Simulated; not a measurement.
**LaC6N9: a single-point run**

Aim: the field gradients at the nuclei of LaC6N9, from a sound single-point run.

Method: DFT, PBE, plane-wave PAW, default files, scalar-relativistic.

### Step 1. The starting structure

It takes space group Cmcm (No. 63, orthorhombic). The conventional cell has a = 5.582 Å, b = 8.185 Å, c = 7.247 Å, α = 90.00°, β = 90.00°, γ = 90.00°. La (site symmetry m2m) has 9 N at 1.80 to 2.03 Å as nearest neighbours. C (site symmetry m) is surrounded by 2 N at 0.82 to 0.91 Å. C (site symmetry 1) is surrounded by 2 N at 0.82 to 0.91 Å. Around N (site symmetry 1) lie 1 C at 0.82 Å. N (site symmetry m2m) is surrounded by 2 C at 0.91 Å. N (site symmetry m) is surrounded by 1 C at 0.82 Å. Around N (site symmetry m) lie 2 C at 0.91 Å.

As a file:

```
La C N
1.0
     2.79080   -4.09259    0.00000
     2.79080    4.09259    0.00000
     0.00000    0.00000    7.24668
La C N
2 12 18
Direct
  0.71541 0.28459 0.25000
  0.28459 0.71541 0.75000
  0.72553 0.55678 0.75000
  0.99685 0.28701 0.94912
  0.00315 0.71299 0.44912
  0.27447 0.44322 0.25000
  0.55678 0.72553 0.25000
  0.44322 0.27447 0.75000
  0.28701 0.99685 0.44912
  0.71299 0.00315 0.94912
  0.99685 0.28701 0.55088
  0.00315 0.71299 0.05088
  0.71299 0.00315 0.55088
  0.28701 0.99685 0.05088
  0.13973 0.41170 0.90395
  0.86027 0.58830 0.40395
  0.52908 0.47092 0.75000
  0.47092 0.52908 0.25000
  0.90119 0.64491 0.75000
  0.09881 0.35509 0.25000
  0.64491 0.90119 0.25000
  0.35509 0.09881 0.75000
  0.15913 0.84087 0.50853
  0.84087 0.15913 0.00853
  0.84087 0.15913 0.49147
  0.15913 0.84087 0.99147
  0.41170 0.13973 0.40395
  0.58830 0.86027 0.90395
  0.13973 0.41170 0.59605
  0.86027 0.58830 0.09605
  0.58830 0.86027 0.59605
  0.41170 0.13973 0.09605
```

### Step 2. The run

File input.yaml:

```yaml
crystal:
  lattice:
    - [2.79079619, -4.09258562, 0.0]
    - [2.79079619, 4.09258562, 0.0]
    - [0.0, 0.0, 7.24667654]
  atoms:
    - { symbol: La, position: [0.71541268, 0.28458732, 0.25] }
    - { symbol: La, position: [0.28458732, 0.71541268, 0.75] }
    - { symbol: C, position: [0.72553452, 0.55678215, 0.75] }
    - { symbol: C, position: [0.9968536, 0.28701333, 0.94911901] }
    - { symbol: C, position: [0.0031464, 0.71298667, 0.44911901] }
    - { symbol: C, position: [0.27446548, 0.44321785, 0.25] }
    - { symbol: C, position: [0.55678215, 0.72553452, 0.25] }
    - { symbol: C, position: [0.44321785, 0.27446548, 0.75] }
    - { symbol: C, position: [0.28701333, 0.9968536, 0.44911901] }
    - { symbol: C, position: [0.71298667, 0.0031464, 0.94911901] }
    - { symbol: C, position: [0.9968536, 0.28701333, 0.55088099] }
    - { symbol: C, position: [0.0031464, 0.71298667, 0.05088099] }
    - { symbol: C, position: [0.71298667, 0.0031464, 0.55088099] }
    - { symbol: C, position: [0.28701333, 0.9968536, 0.05088099] }
    - { symbol: "N", position: [0.13973432, 0.41169701, 0.90394879] }
    - { symbol: "N", position: [0.86026568, 0.58830299, 0.40394879] }
    - { symbol: "N", position: [0.52907522, 0.47092478, 0.75] }
    - { symbol: "N", position: [0.47092478, 0.52907522, 0.25] }
    - { symbol: "N", position: [0.90118525, 0.64491118, 0.75] }
    - { symbol: "N", position: [0.09881475, 0.35508882, 0.25] }
    - { symbol: "N", position: [0.64491118, 0.90118525, 0.25] }
    - { symbol: "N", position: [0.35508882, 0.09881475, 0.75] }
    - { symbol: "N", position: [0.15913307, 0.84086693, 0.50852966] }
    - { symbol: "N", position: [0.84086693, 0.15913307, 0.00852966] }
    - { symbol: "N", position: [0.84086693, 0.15913307, 0.49147034] }
    - { symbol: "N", position: [0.15913307, 0.84086693, 0.99147034] }
    - { symbol: "N", position: [0.41169701, 0.13973432, 0.40394879] }
    - { symbol: "N", position: [0.58830299, 0.86026568, 0.90394879] }
    - { symbol: "N", position: [0.13973432, 0.41169701, 0.59605121] }
    - { symbol: "N", position: [0.86026568, 0.58830299, 0.09605121] }
    - { symbol: "N", position: [0.58830299, 0.86026568, 0.59605121] }
    - { symbol: "N", position: [0.41169701, 0.13973432, 0.09605121] }
kpoints:
  mp_grid: { grid: [4, 4, 3] }
scf:
  occupations: { method: fermi_dirac, width: 0.02 }
  max_iter: 100
hamiltonian:
  xc: pbe
  pseudopotentials: { kind: paw }
output:
  forces: true
  stress: true
  populations: true
  efg:
    quadrupole_moments_barn: { La: 0.206, "N": 0.02044 }
    contact_densities: true
```

The run is started by

```console
dft run input.yaml --threads 1 --pin off --max-ram 3072MiB --backend cpu --events-out ev --progress --plain --runs-dir out
```

The log of the run, cut to the lines that bear on the results:

```text
Warning: RAYON_NUM_THREADS=1 ignored (pool sized by the plan → 1); use --threads N
La: projections on atomic orbitals take those of the free atom [Kr 4d10] 4f0 5s2 5p6 5d1 6s2, of charge +0.00 (hamiltonian.pseudopotentials.projection_atoms); the dataset's partial waves leave at most 1.9e-5 of an orbital's norm unspanned inside its sphere
La: output.efg is read without spin–orbit coupling, which moves field gradients at and beside such atoms by some per cent and up to a factor of two; PAW files take it under magnetization.noncollinear and magnetization.spin_orbit
[...]
Pseudopotentials: kind: paw
Pseudopotential: La, paw, valence charge 11, recommended cutoff 420 eV (normal), La.paw
Pseudopotential: C, paw, valence charge 4, recommended cutoff 420 eV (normal), C.paw
Pseudopotential: N, paw, valence charge 5, recommended cutoff 420 eV (normal), N.paw
Functional definition: PBE
[...]
Crystal: 32 atoms, lattice volume = 165.537 Å³
Basis set: ecut = 420 eV, 3261 PW (Γ), exchange–correlation on 72×72×100 points (8 copies of the dense FFT grid, shifted against one another)
Bands: 112, of which v1, the nominal top of the filled ones, is band 80 counted from 1 (79 counted from 0)
Symmetry: 8 space group operations
Space group: Cmcm (ITA 63), of the structure as read, at distance tolerance 5.5e-5 Å
k-points: 14 of 48
[...]
            electrostatic potential = -527.453867 V   contact ρ = 1418.908788 e/Å³
[...]
            electrostatic potential = -527.453867 V   contact ρ = 1418.908788 e/Å³
[...]
            electrostatic potential = -528.742248 V   contact ρ = 1419.369956 e/Å³
[...]
            electrostatic potential = -528.742248 V   contact ρ = 1419.369956 e/Å³
[...]
            electrostatic potential = -528.742248 V   contact ρ = 1419.369956 e/Å³
[...]
            electrostatic potential = -528.742248 V   contact ρ = 1419.369956 e/Å³
[...]
            electrostatic potential = -528.742248 V   contact ρ = 1419.369956 e/Å³
[...]
            electrostatic potential = -528.742248 V   contact ρ = 1419.369956 e/Å³
--- Band table (eV; the first three rows and the last of 14) ---
[...]
--- Löwdin populations: 32 sites ---
  site symbol       q [e]
     0     La     11.7983
     1     La     11.7983
     2      C      3.6225
     3      C      3.6558
     4      C      3.6558
     5      C      3.6225
     6      C      3.6225
     7      C      3.6225
     8      C      3.6558
     9      C      3.6558
    10      C      3.6558
    11      C      3.6558
    12      C      3.6558
    13      C      3.6558
    14      N      5.0330
    15      N      5.0330
    16      N      5.0181
    17      N      5.0181
    18      N      5.0432
    19      N      5.0432
    20      N      5.0432
    21      N      5.0432
    22      N      5.0577
    23      N      5.0577
    24      N      5.0577
    25      N      5.0577
    26      N      5.0330
    27      N      5.0330
    28      N      5.0330
    29      N      5.0330
    30      N      5.0330
    31      N      5.0330
  spilling = 0.012265 (of n_electrons = 160.000000)
```

It took 56 s on 1 thread of Arm Neoverse V1, shared host; peak memory 0.64 GiB.

### Step 3. Can this be trusted?

This run ends as converged, with warnings (gradients without spin orbit). It gives a pressure of 945 GPa and a largest force of 118.3 eV/Å, which is large; a structure far from rest gives such values too, whatever the setting.

The structure is squeezed far below its natural size. The shortest distance in the input is 0.82 Å, between atoms 6 (C) and 20 (N).

Fix: use the intended lattice or bond lengths.

### Step 4. A check with that setting changed

Besides the cure, the input differs in scf.max_iter, output requests.

input.yaml, as its differences from that of step 2:

```diff
@@ -2,5 +2,5 @@
   lattice:
-    - [2.79079619, -4.09258562, 0.0]
-    - [2.79079619, 4.09258562, 0.0]
-    - [0.0, 0.0, 7.24667654]
+    - [3.9868517, -5.84655089, 0.0]
+    - [3.9868517, 5.84655089, 0.0]
+    - [0.0, 0.0, 10.35239505]
   atoms:
@@ -42,3 +42,2 @@
   occupations: { method: fermi_dirac, width: 0.02 }
-  max_iter: 100
 hamiltonian:
@@ -53 +52,5 @@
     contact_densities: true
+  write_density: true
+  write_potential: true
+  elf: true
+  volumetric_format: npy
```

The run is started by

```console
dft run input.yaml --threads 1 --pin off --max-ram 3072MiB --backend cpu --events-out ev --progress --plain --runs-dir out
```

From the output:

```text
[...]
Basis set: ecut = 420 eV, 9433 PW (Γ), exchange–correlation on 96×96×144 points (8 copies of the dense FFT grid, shifted against one another)
[...]
k-points: 14 of 48
[...]
SCF iter   1: F=—  HF=-22423.285873 eV  |F-HF|=—  |Δ(HF+E_count)|=         —  Δρ=5.93e-3  dr2=1.52e-1  ethr=1.77e-3  ⟨swp⟩=8.5  Hψ=7664  notcnv=0  defer=6
preconditioner: auto → Resta (q_TF=auto, 2.270 Å⁻¹)  ε∞=3.7  [insulator: Δε(μ)=3.784 eV  Ē_g=12.783 eV  σ=0.020 eV  W_gap=1.00  n_scr=104 (ndim 8)  ℏωp=21.1 eV  f_vac=0.155  D(μ)=0.00/eV (n_scr^D=0)  ε∞_Penn≈3.7]
SCF iter   2: F=—  HF=-22423.299010 eV  |F-HF|=—  |Δ(HF+E_count)|=   1.31e-2  Δρ=3.00e-3  dr2=2.87e-2  ethr=9.49e-5  ⟨swp⟩=2.8  Hψ=2858  notcnv=0  defer=254
[...]
SCF iter   8: F=—  HF=-22423.307117 eV  |F-HF|=—  |Δ(HF+E_count)|=   1.35e-6  Δρ=8.54e-6  dr2=4.23e-7  ethr=7.66e-9  ⟨swp⟩=2.0  Hψ=2267  notcnv=0  defer=254
SCF iter   9: F=-22423.307117 eV  HF=-22423.307117 eV  |F-HF|=3.42e-8  |Δ(HF+E_count)|=   2.34e-7  Δρ=3.00e-6  dr2=5.18e-8  ethr=6.25e-11  ⟨swp⟩=17.6  Hψ=12569  notcnv=0
[...]
SCF converged after 9 iterations
Free energy (F): -22423.307117 eV
[...]
E sigma→0 (E₀):  -22423.307117 eV
Fermi energy:    3.759453 eV
[...]
  P = ⅓ Tr σ = 2.4006 GPa (24.006 kbar)
[...]
```

Wall time 1.9 min (1 thread of Arm Neoverse V1, shared host); peak memory 1.1 GiB.

Site by site (atoms counted from 1):

```tsv
site	atoms	first shell	V_zz (10²¹ V/m²)	η	C_Q (MHz)
La	1, 2	9 N at 2.57–2.90 Å	-10.76	0.31	-53.6 (¹³⁹La)
C3	3, 6, 7, 8	2 N at 1.17–1.30 Å, angle 176°	-2.37	0.24	–
C4	4, 5, 9, 10, …	2 N at 1.17–1.30 Å, angle 175°	-2.37	0.15	–
N15	15, 16, 27, 28, …	1 C at 1.17 Å; also 1 La at 2.57 Å	-3.28	0.81	-1.62 (¹⁴N)
N17	17, 18	2 C at 1.30 Å, angle 120°; also 1 La at 2.86 Å	7.67	0.57	3.79 (¹⁴N)
N19	19, 20, 21, 22	1 C at 1.17 Å; also 1 La at 2.57 Å	-3.02	0.98	-1.49 (¹⁴N)
N23	23, 24, 25, 26	2 C at 1.30 Å, angle 121°; also 1 La at 2.90 Å	7.57	0.52	3.74 (¹⁴N)
```

C_Q = eQV_zz/h, which is 24.18 MHz for Q = 1 b and V_zz = 10²¹ V/m²; η = (V_xx − V_yy)/V_zz. Q values from Pyykkö, Mol. Phys. 116, 1328 (2018). A dash under C_Q marks elements without a common quadrupolar isotope.

```tsv
run	ending	energy change	pressure (GPa)	gap (eV)	force (eV/Å)	cycles	time
first try	converged	+13.46 eV/atom	944.6	0.00	118.31	8	56 s
second try	converged	0	2.4	3.69	0.44	9	1.9 min
```

### Step 5. Results

```
                           quantity                    value
                          first try  converged, 8 SCF cycles
                 fault in the input       structure squeezed
                         second try  converged, 9 SCF cycles
energy (zero set by the potentials)           -22423.3071 eV
                           pressure                 2.40 GPa
                    gap on the mesh                  3.69 eV
                      largest force               0.438 eV/Å
               largest V_zz in size  10.76 × 10²¹ V/m² at La
```

Both runs converge, but the first lies +13.46 eV/atom from the second; on mending, the pressure goes from 944.6 to 2.4 GPa, a gap of 3.69 eV opens on the mesh, the largest force goes from 118.31 to 0.44 eV/Å. Only the second answers the question as it was meant. The largest force in the second run is 0.438 eV/Å, so the atoms are not at their relaxed places.

These are semilocal Kohn-Sham gaps, which aren't the measured quantity. Such gaps usually fall short of the measured ones.
